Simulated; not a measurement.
# NaGaSi2O6: field gradients at two levels of theory

Cell: a computed structure from the Materials Project (it need not be an observed phase), atoms as given.

```cif
data_structure
_symmetry_space_group_name_H-M 'P 1'
_symmetry_Int_Tables_number 1
_cell_length_a 6.5640
_cell_length_b 6.5640
_cell_length_c 5.3442
_cell_angle_alpha 103.190
_cell_angle_beta 103.190
_cell_angle_gamma 84.474
_cell_volume 218.04
loop_
_atom_site_label
_atom_site_type_symbol
_atom_site_fract_x
_atom_site_fract_y
_atom_site_fract_z
_atom_site_occupancy
Na1 Na 0.29909 0.70091 0.25000 1
Na2 Na 0.70091 0.29909 0.75000 1
Ga3 Ga 0.90004 0.09996 0.25000 1
Ga4 Ga 0.09996 0.90004 0.75000 1
Si5 Si 0.19990 0.38132 0.73078 1
Si6 Si 0.80010 0.61868 0.26922 1
Si7 Si 0.61868 0.80010 0.76922 1
Si8 Si 0.38132 0.19990 0.23078 1
O9 O 0.64006 0.65711 0.99227 1
O10 O 0.34289 0.35994 0.50773 1
O11 O 0.35994 0.34289 0.00773 1
O12 O 0.65711 0.64006 0.49227 1
O13 O 0.38353 0.89828 0.69843 1
O14 O 0.10172 0.61647 0.80157 1
O15 O 0.61647 0.10172 0.30157 1
O16 O 0.89828 0.38353 0.19843 1
O17 O 0.96639 0.80961 0.36712 1
O18 O 0.19040 0.03361 0.13288 1
O19 O 0.03361 0.19040 0.63288 1
O20 O 0.80961 0.96639 0.86712 1
```

Sites (sets of like atoms) are named by element and the number of their first atom in this list.

First run. All values are calculated (DFT, PBE, plane waves and PAW, scalar-relativistic, 420 eV cutoff, Γ-centred 3×3×4 k-points, Fermi–Dirac smearing 0.02 eV), not measured.

```tsv
site	atom	V_zz (10²¹ V/m²)	η
Na	1	1.19	0.14
Ga	3	-1.33	0.16
Si	5	-3.03	0.24
O9	9	9.17	0.18
O13	13	8.86	0.12
O17	17	-6.75	0.65
```

Second run. The same atoms and settings, except that the functional is r2SCAN and the cutoff is 500 eV.

Problem. Given the first result, estimate the second.

Solution. 

```csv
site,atom,V_zz,η,change of V_zz
Na,1,1.26,0.13,+0.07
Ga,3,-1.32,0.24,+0.01
Si,5,-3.04,0.24,-0.01
O9,9,9.12,0.18,-0.05
O13,13,8.72,0.13,-0.14
O17,17,-6.66,0.66,+0.09
```

The largest change of V_zz is on O13, from 8.86 to 8.72. In per cent, |V_zz| changes by +5 on Na, -1 on Ga, 0 on Si, -2 to -1 on O (all sites that start above 0.5).

For the second run: At this cell the r2SCAN pressure is -7 GPa, so with r2SCAN the cell would shrink if it were relaxed. The entry's cell may itself be off. The largest force is 0.3 eV/Å, so the atoms aren't at the calculated equilibrium and relaxing them would move these values.

Time and hardware: of two timed runs behind this (inputs of 20 atoms), the shorter took 28 s of wall time and the longer 56 s, on one thread of Arm Neoverse V1. Launch command: `dft run input.yaml --threads 1 --pin off --max-ram 2560MiB --backend cpu --events-out ev --progress --plain --runs-dir out`. The hosts were shared, so the times are rough. The program was a development build.
